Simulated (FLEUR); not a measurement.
# SnSe2 (P-3m1) in FLEUR: a series of runs

The runs below take SnSe2 through band structure, equation of state, with PBE.

Program: FLEUR MaX-R8.1 (patched build s14). These are calculated values, not measurements. Logs are shortened: lines on timing, memory, paths and dates and some standing lists are left out, and cuts for length are marked.

### 1 The crystal as given

It takes space group P-3m1 (No. 164, trigonal). Conventional cell: a = 3.811 Å, b = 3.811 Å, c = 6.136 Å, α = 90.00°, β = 90.00°, γ = 120.00°. Sn (site symmetry -3m) has 6 Se at 2.68 Å as nearest neighbours. Se (site symmetry 3m) has 3 Sn at 2.68 Å as nearest neighbours.

### 2 Band structure, PBE

Contents of inp.xml:

```xml
<?xml version="1.0" encoding="UTF-8" standalone="no"?>
<fleurInput fleurInputVersion="0.39">
   <comment>
      SnSe2                                                                                               
   </comment>
   <calculationSetup>
      <cutoffs Kmax="4.5" Gmax="22.5" GmaxXC="22.5" numbands="0"/>
      <scfLoop itmax="60" minDistance="0.00001" maxIterBroyd="15" imix="Anderson" alpha="0.05" precondParam="0.0" spinf="2.0"/>
      <coreElectrons ctail="T" frcor="F" kcrel="0" coretail_lmax="0"/>
      <xcFunctional name="pbe" relativisticCorrections="F"/>
      <magnetism jspins="1"/>
      <soc l_soc="F" theta="0.0" phi="0.0" spav="F"/>
      <expertModes spex="0" secvar="F"/>
      <geometryOptimization l_f="F" forcealpha="1.0" forcemix="BFGS" epsdisp="0.00001" epsforce="0.00001"/>
      <ldaU l_linMix="F" mixParam="0.05" spinf="1.0"/>
   </calculationSetup>
   <cell>
      <bzIntegration valenceElectrons="54.0" mode="hist" fermiSmearingEnergy="0.00183747">
         <kPointListSelection listName="default-1"/>
         <!-- k-points included here -->
         <xi:include xmlns:xi="http://www.w3.org/2001/XInclude" href="kpts.xml"> </xi:include>
      </bzIntegration>
      <!-- symmetry operations included here -->
      <xi:include xmlns:xi="http://www.w3.org/2001/XInclude" href="sym.xml"> </xi:include>
      <bulkLattice scale="1.0">
         <bravaisMatrix>
[... 31 lines left out ...]
         </electronConfig>
         <energyParameters s="4" p="4" d="4" f="4"/>
         <lo type="SCLO" l="2" n="3" eDeriv="0"/>
         <lo type="SCLO" l="0" n="4" eDeriv="2"/>
         <lo type="SCLO" l="1" n="4" eDeriv="2"/>
         <lo type="SCLO" l="3" n="4" eDeriv="2"/>
      </species>
   </atomSpecies>
   <atomGroups>
      <atomGroup species="Tin (Sn)">
         <relPos label="                   1">.0000000000 .0000000000 .0000000000</relPos>
         <force calculate="T" relaxXYZ="TTT"/>
      </atomGroup>
      <atomGroup species="Selenium (Se)">
         <relPos label="                   2">-1.000/3.000 1.000/3.000 -.2490000000</relPos>
         <relPos label="                   3">1.000/3.000 -1.000/3.000 .2490000000</relPos>
         <force calculate="T" relaxXYZ="TTT"/>
      </atomGroup>
   </atomGroups>
   <output dos="F" band="F" slice="F">
      <checks vchk="F" cdinf="F"/>
      <bandDOS minEnergy="-.5*Htr" maxEnergy="0.5*Htr" sigma="0.015" storeEVData="T"/>
      <vacuumDOS vacdos="F" integ="F" star="F" nstars="0" locx1="0.0" locy1="0.0" locx2="0.0" locy2="0.0" nstm="0" tworkf="0.0"/>
      <unfoldingBand unfoldBand="F" supercellX="1" supercellY="1" supercellZ="1"/>
      <plotting iplot="0" polar="F">
         <plot TwoD="T" vec1="  1.0  0.0  0.0" vec2="  0.0  1.0  0.0" vec3="  0.0  0.0  1.0" zero="  0.0  0.0  0.0" file="plot"/>
      </plotting>
      <chargeDensitySlicing numkpt="0" minEigenval="0.0" maxEigenval="0.0" nnne="0" pallst="F"/>
      <specialOutput eonly="F"/>
      <magneticCircularDichroism mcd="F" energyLo="-10.0" energyUp="0.0"/>
   </output>
  <!-- We include the file relax.xml here to enable relaxations (see documentation) -->
  <xi:include xmlns:xi="http://www.w3.org/2001/XInclude" href="relax.xml"> <xi:fallback/> </xi:include>
</fleurInput>
```

Contents of crystal.txt:

```
SnSe2
&input cartesian=F /
3.8110000000  0.0000000000  0.0000000000
-1.9055000000  3.3004228138  0.0000000000
0.0000000000  0.0000000000  6.1360000000
1.8897261246
1.0 1.0 1.0

3
50 0.0000000000  0.0000000000  0.0000000000
34 0.6666666667  0.3333333333  0.7510000000
34 0.3333333333  0.6666666667  0.2490000000

&kpt div1=8 div2=8 div3=5 gamma=T /
```

Contents of inp.xml (bands):

```
<?xml version="1.0" encoding="UTF-8" standalone="no"?>
<fleurInput fleurInputVersion="0.39">
   <comment>
      SnSe2                                                                                               
   </comment>
   <calculationSetup>
      <cutoffs Kmax="4.5" Gmax="22.5" GmaxXC="22.5" numbands="0"/>
      <scfLoop itmax="60" minDistance="0.00001" maxIterBroyd="15" imix="Anderson" alpha="0.05" precondParam="0.0" spinf="2.0"/>
      <coreElectrons ctail="T" frcor="F" kcrel="0" coretail_lmax="0"/>
      <xcFunctional name="pbe" relativisticCorrections="F"/>
      <magnetism jspins="1"/>
      <soc l_soc="F" theta="0.0" phi="0.0" spav="F"/>
      <expertModes spex="0" secvar="F"/>
      <geometryOptimization l_f="F" forcealpha="1.0" forcemix="BFGS" epsdisp="0.00001" epsforce="0.00001"/>
      <ldaU l_linMix="F" mixParam="0.05" spinf="1.0"/>
   </calculationSetup>
   <cell>
      <bzIntegration valenceElectrons="54.0" mode="hist" fermiSmearingEnergy="0.00183747">
         <kPointListSelection listName="path-1"/>
         <!-- k-points included here -->
         <xi:include xmlns:xi="http://www.w3.org/2001/XInclude" href="kpts.xml"> </xi:include>
      </bzIntegration>
      <!-- symmetry operations included here -->
      <xi:include xmlns:xi="http://www.w3.org/2001/XInclude" href="sym.xml"> </xi:include>
      <bulkLattice scale="1.0">
         <bravaisMatrix>
[... 31 lines left out ...]
         </electronConfig>
         <energyParameters s="4" p="4" d="4" f="4"/>
         <lo type="SCLO" l="2" n="3" eDeriv="0"/>
         <lo type="SCLO" l="0" n="4" eDeriv="2"/>
         <lo type="SCLO" l="1" n="4" eDeriv="2"/>
         <lo type="SCLO" l="3" n="4" eDeriv="2"/>
      </species>
   </atomSpecies>
   <atomGroups>
      <atomGroup species="Tin (Sn)">
         <relPos label="                   1">.0000000000 .0000000000 .0000000000</relPos>
         <force calculate="T" relaxXYZ="TTT"/>
      </atomGroup>
      <atomGroup species="Selenium (Se)">
         <relPos label="                   2">-1.000/3.000 1.000/3.000 -.2490000000</relPos>
         <relPos label="                   3">1.000/3.000 -1.000/3.000 .2490000000</relPos>
         <force calculate="T" relaxXYZ="TTT"/>
      </atomGroup>
   </atomGroups>
   <output dos="F" band="T" slice="F">
      <checks vchk="F" cdinf="F"/>
      <bandDOS minEnergy="-.5*Htr" maxEnergy="0.5*Htr" sigma="0.015" storeEVData="T"/>
      <vacuumDOS vacdos="F" integ="F" star="F" nstars="0" locx1="0.0" locy1="0.0" locx2="0.0" locy2="0.0" nstm="0" tworkf="0.0"/>
      <unfoldingBand unfoldBand="F" supercellX="1" supercellY="1" supercellZ="1"/>
      <plotting iplot="0" polar="F">
         <plot TwoD="T" vec1="  1.0  0.0  0.0" vec2="  0.0  1.0  0.0" vec3="  0.0  0.0  1.0" zero="  0.0  0.0  0.0" file="plot"/>
      </plotting>
      <chargeDensitySlicing numkpt="0" minEigenval="0.0" maxEigenval="0.0" nnne="0" pallst="F"/>
      <specialOutput eonly="F"/>
      <magneticCircularDichroism mcd="F" energyLo="-10.0" energyUp="0.0"/>
   </output>
  <!-- We include the file relax.xml here to enable relaxations (see documentation) -->
  <xi:include xmlns:xi="http://www.w3.org/2001/XInclude" href="relax.xml"> <xi:fallback/> </xi:include>
</fleurInput>
```

Potentials or basis: all-electron, FLAPW.

Run with:

```
$ inpgen -f crystal.txt -profile moderate
$ # inp.xml edited to the form shown
$ fleur
$ fleur   # second run, on inp.xml (bands)
```

The log of the run:

```text
Welcome to FLEUR        (www.flapw.de)
      MaX-Release 8.1          (www.max-centre.eu)

 ========== k-point set info ==========
 Selected k-point list: default-1
 k-point list type: mesh
 8 x 8 x 5
 Number of k points: 40

 ------------Calculation Setup---------------------------
 Number of OMP-threads    :            1
 Number of basis functions:          919
 Approximate size of matrices (H+S) per k-point:         0.013 GB
 --------------------------------------------------------
 Iteration:     1   Distance:       6.17551498 me/bohr^3
 Iteration:     2   Distance:       5.72021943 me/bohr^3
 Iteration:     3   Distance:       2.66572486 me/bohr^3
 Iteration:     4   Distance:       0.86142794 me/bohr^3
 Iteration:     5   Distance:       0.74407037 me/bohr^3
 Iteration:     6   Distance:       0.19147255 me/bohr^3
 Iteration:     7   Distance:       0.06042480 me/bohr^3
 Iteration:     8   Distance:       0.05050316 me/bohr^3
 Iteration:     9   Distance:       0.01471754 me/bohr^3
 Iteration:    10   Distance:       0.00394877 me/bohr^3
 Iteration:    11   Distance:       0.00237969 me/bohr^3
 Iteration:    12   Distance:       0.00025154 me/bohr^3
 Iteration:    13   Distance:       0.00014534 me/bohr^3
 Iteration:    14   Distance:       0.00003758 me/bohr^3
 Iteration:    15   Distance:       0.00000462 me/bohr^3

 ********************************************************************
 Run finished successfully
 Stop message:
   all done
 ********************************************************************
```

output (bands):

```text
Welcome to FLEUR        (www.flapw.de)
      MaX-Release 8.1          (www.max-centre.eu)

 ========== k-point set info ==========
 Selected k-point list: path-1
 k-point list type: path
 Number of k points: 60

 ------------Calculation Setup---------------------------
 Number of OMP-threads    :            1
 Number of basis functions:          919
 Approximate size of matrices (H+S) per k-point:         0.013 GB
 --------------------------------------------------------
 Fermi energy correction for insulators:
 No automatic correction of the Fermi energy has been performed.

 Note: Band structure data (together with different weights) is also stored in the banddos.hdf file.
       A convenient way of extracting and plotting the data from that file is by making use of the

 ********************************************************************
 Run finished successfully
 Stop message:
   Charge density postprocessing done.
 ********************************************************************
```

out.xml (last iteration):

```text
<iteration numberForCurrentRun="   15" overallNumber="   15">
         <energyParameters units="Htr">
            <atomicEP atomType="1" spin="1" branch="5s" branchLowest="-4.53" branchHighest="0.98" value="-0.0964669164"/>
            <atomicEP atomType="1" spin="1" branch="5p" branchLowest="-2.90" branchHighest="1.70" value="0.0988400981"/>
            <atomicEP atomType="1" spin="1" branch="4d" branchLowest="-16.99" branchHighest="-0.50" value="-0.5529546968"/>
            <atomicEP atomType="1" spin="1" branch="4f" branchLowest="-9.99" branchHighest="1.92" value="0.4348719094"/>
            <loAtomicEP atomType="1" spin="1" branch="4s" branchLowest="-30.65" branchHighest="-4.53" value="-4.5344876193"/>
            <loAtomicEP atomType="1" spin="1" branch="4p" branchLowest="-25.27" branchHighest="-2.90" value="-2.9106380196"/>
            <loAtomicEP atomType="1" spin="1" branch="4p" branchLowest="-25.27" branchHighest="-2.90" value="-2.9106380196"/>
            <loAtomicEP atomType="1" spin="1" branch="4d" branchLowest="-16.99" branchHighest="-0.50" value="-0.5681432618"/>
            <loAtomicEP atomType="1" spin="1" branch="4f" branchLowest="-9.99" branchHighest="1.92" value="0.4348694942"/>
            <atomicEP atomType="2" spin="1" branch="4s" branchLowest="-7.40" branchHighest="0.36" value="-0.2524821603"/>
            <atomicEP atomType="2" spin="1" branch="4p" branchLowest="-5.17" branchHighest="1.06" value="0.0782814883"/>
            <atomicEP atomType="2" spin="1" branch="4d" branchLowest="-1.50" branchHighest="2.26" value="0.3375545522"/>
            <atomicEP atomType="2" spin="1" branch="4f" branchLowest="-9.99" branchHighest="3.19" value="0.5034354382"/>
            <loAtomicEP atomType="2" spin="1" branch="3d" branchLowest="-9.99" branchHighest="-1.50" value="-1.5054371272"/>
            <loAtomicEP atomType="2" spin="1" branch="4s" branchLowest="-7.40" branchHighest="0.36" value="-0.2524821603"/>
            <loAtomicEP atomType="2" spin="1" branch="4p" branchLowest="-5.17" branchHighest="1.06" value="0.0754814891"/>
            <loAtomicEP atomType="2" spin="1" branch="4f" branchLowest="-9.99" branchHighest="3.19" value="0.5034341268"/>
         </energyParameters>
         <eigenvalues>
            <eigenvaluesAt spin="1" ikpt="1" k_x="0.00000000" k_y="0.00000000" k_z="0.00000000">
                      -4.5344832088       -2.9095912972       -2.9095912972       -2.9094521928       -1.5061769519
                      -1.5061769519       -1.5061741460       -1.5061741460       -1.5048715235       -1.5048715235
                      -1.5048482472       -1.5048482472       -1.5043676736       -1.5043596455       -0.5684754666
                      -0.5684754666       -0.5670661709       -0.5665231582       -0.5665231582       -0.3009300354
                      -0.2356813510       -0.0092559207        0.1878506787        0.1878506787        0.1991028255
                       0.1991028255        0.2132509280        0.2538747465        0.3219813737        0.3842458524
                       0.3842458524        0.5129039275        0.5428498251        0.5428498251        0.5678021753
[... 44 lines left out ...]
            </mtCharges>
            <spinDependentCharge spin="1" total="54.0000000" interstitial="6.0602017" mtSpheres="47.9397983"/>
            <totalCharge value="54.0000000000"/>
         </valenceDensity>
         <coreStates atomType="     1" atomicNumber=" 50" spin="1" kinEnergy="   6224.1310600700" eigValSum="  -3699.4506325733" lostElectrons=" 0.000000">
            <state n="1" l="0" j="0.5" energy="-1065.1875677127" weight="1.0000000000"/>
            <state n="2" l="0" j="0.5" energy="-160.4332048328" weight="1.0000000000"/>
            <state n="2" l="1" j="0.5" energy="-149.8292989330" weight="1.0000000000"/>
            <state n="2" l="1" j="1.5" energy="-141.3530455098" weight="2.0000000000"/>
            <state n="3" l="0" j="0.5" energy="-30.6511348621" weight="1.0000000000"/>
            <state n="3" l="1" j="0.5" energy="-26.3444657223" weight="1.0000000000"/>
            <state n="3" l="1" j="1.5" energy="-24.7966220941" weight="2.0000000000"/>
            <state n="3" l="2" j="1.5" energy="-17.1877579015" weight="2.0000000000"/>
            <state n="3" l="2" j="2.5" energy="-16.8682644043" weight="3.0000000000"/>
         </coreStates>
         <coreStates atomType="     2" atomicNumber=" 34" spin="1" kinEnergy="   2279.9542887431" eigValSum="  -1389.8769498715" lostElectrons=" 0.000128">
            <state n="1" l="0" j="0.5" energy="-458.9557746842" weight="1.0000000000"/>
            <state n="2" l="0" j="0.5" energy="-58.5897317520" weight="1.0000000000"/>
            <state n="2" l="1" j="0.5" energy="-52.5134002716" weight="1.0000000000"/>
            <state n="2" l="1" j="1.5" energy="-50.9787301428" weight="2.0000000000"/>
            <state n="3" l="0" j="0.5" energy="-7.3966402857" weight="1.0000000000"/>
            <state n="3" l="1" j="0.5" energy="-5.3190021037" weight="1.0000000000"/>
            <state n="3" l="1" j="1.5" energy="-5.1032327765" weight="2.0000000000"/>
         </coreStates>
         <allElectronCharges>
            <spinDependentCharge spin="1" total="118.0000000" interstitial="6.0604572" mtSpheres="111.9395428"/>
            <totalCharge value="117.9999999958"/>
         </allElectronCharges>
         <totalEnergy                                    value="   -11039.5957221289" units="Htr">
            <sumOfEigenvalues                            value="    -6541.1519001978">
               <coreElectrons value="-6479.2045323163"/>
               <valenceElectrons value="-61.9473678816"/>
            </sumOfEigenvalues>
            <densityCoulombPotentialIntegral value="-17578.4361833700"/>
            <densityEffectivePotentialIntegral value="-18023.5045355851"/>
            <chargeDenXCDenIntegral value="-341.5322703492"/>
            <FockExchangeEnergyValence value="0.0000000000"/>
            <FockExchangeEnergyCore value="0.0000000000"/>
            <atomTypeDependentContributions atomType="1">
               <electronNucleiInteractionDifferentMTs value="7481.2092865375"/>
               <MadelungTerm value="-27.3157673350"/>
            </atomTypeDependentContributions>
            <atomTypeDependentContributions atomType="2">
               <electronNucleiInteractionDifferentMTs value="5848.5538925277"/>
               <MadelungTerm value="-34.1190490817"/>
            </atomTypeDependentContributions>
            <tkbTimesEntropy value="0.0000000000"/>
            <freeEnergy value="-11039.5957221289"/>
            <extrapolationTo0K value="-11039.5957221289"/>
         </totalEnergy>
         <densityConvergence units="me/bohr^3">
            <chargeDensity spin="1" distance="0.0000046197"/>
         </densityConvergence>
      </iteration>
```

Run time: 2 min. Hardware: 1 thread of AMD EPYC 9R45 (Zen 5), shared host; peak memory 0.15 GiB.

Results:

| Quantity | Value |
| --- | --- |
| Free energy | -300402.7032 eV |
| Band gap on the k mesh | 0.81 eV, indirect (least direct gap 1.11 eV) |
| Band gap along the path | 0.75 eV, indirect (least direct gap 1.11 eV) |
| Valence electrons inside the program's atomic spheres | Sn 19.63; Se 14.16 (radii Sn 2.41, Se 2.28 bohr) |

Levels at the corners of the path, in eV from the valence-band top:
| point | band 24 | band 25 | band 26 | band 27 | band 28 | band 29 | band 30 | band 31 |
| --- | --- | --- | --- | --- | --- | --- | --- | --- |
| Γ | -0.74 | -0.43 | -0.43 | -0.05 | 1.06 | 2.91 | 4.61 | 4.61 |
| M | -2.94 | -2.72 | -1.23 | -0.34 | 1.12 | 3.76 | 5.42 | 5.45 |
| K | -3.74 | -3.38 | -1.56 | -1.56 | 1.40 | 6.62 | 6.62 | 7.19 |
| Γ | -0.74 | -0.43 | -0.43 | -0.05 | 1.06 | 2.91 | 4.61 | 4.61 |
| A | -0.83 | -0.83 | -0.28 | -0.28 | 2.42 | 2.89 | 4.34 | 4.34 |
| L | -2.55 | -2.03 | -0.87 | -0.73 | 0.83 | 4.23 | 4.82 | 5.81 |
| H | -4.25 | -3.76 | -0.41 | -0.41 | 2.52 | 4.71 | 4.71 | 6.22 |
| A | -0.83 | -0.83 | -0.28 | -0.28 | 2.42 | 2.89 | 4.34 | 4.34 |
| L | -2.55 | -2.03 | -0.87 | -0.73 | 0.83 | 4.23 | 4.82 | 5.81 |
| M | -2.94 | -2.72 | -1.23 | -0.34 | 1.12 | 3.76 | 5.42 | 5.45 |
| K | -3.74 | -3.38 | -1.56 | -1.56 | 1.40 | 6.62 | 6.62 | 7.19 |
| H | -4.25 | -3.76 | -0.41 | -0.41 | 2.52 | 4.71 | 4.71 | 6.22 |

Core levels (eV from the Fermi level):
```csv
atom,levels
1 Sn,"1s1/2 -28991.0, 2s1/2 -4371.4, 2p1/2 -4082.9, 2p3/2 -3852.2, 3s1/2 -839.9, 3p1/2 -722.7, 3p3/2 -680.6, 3d3/2 -473.5, 3d5/2 -464.8"
2 Se,"1s1/2 -12494.6, 2s1/2 -1600.1, 2p1/2 -1434.8, 2p3/2 -1393.0, 3s1/2 -207.1, 3p1/2 -150.5, 3p3/2 -144.7"
3 Se,"1s1/2 -12494.6, 2s1/2 -1600.1, 2p1/2 -1434.8, 2p3/2 -1393.0, 3s1/2 -207.1, 3p1/2 -150.5, 3p3/2 -144.7"
```

Caveat: spin-orbit coupling is left out, which moves the levels of the heavy elements.

(Part 1 of 2 ends here.)
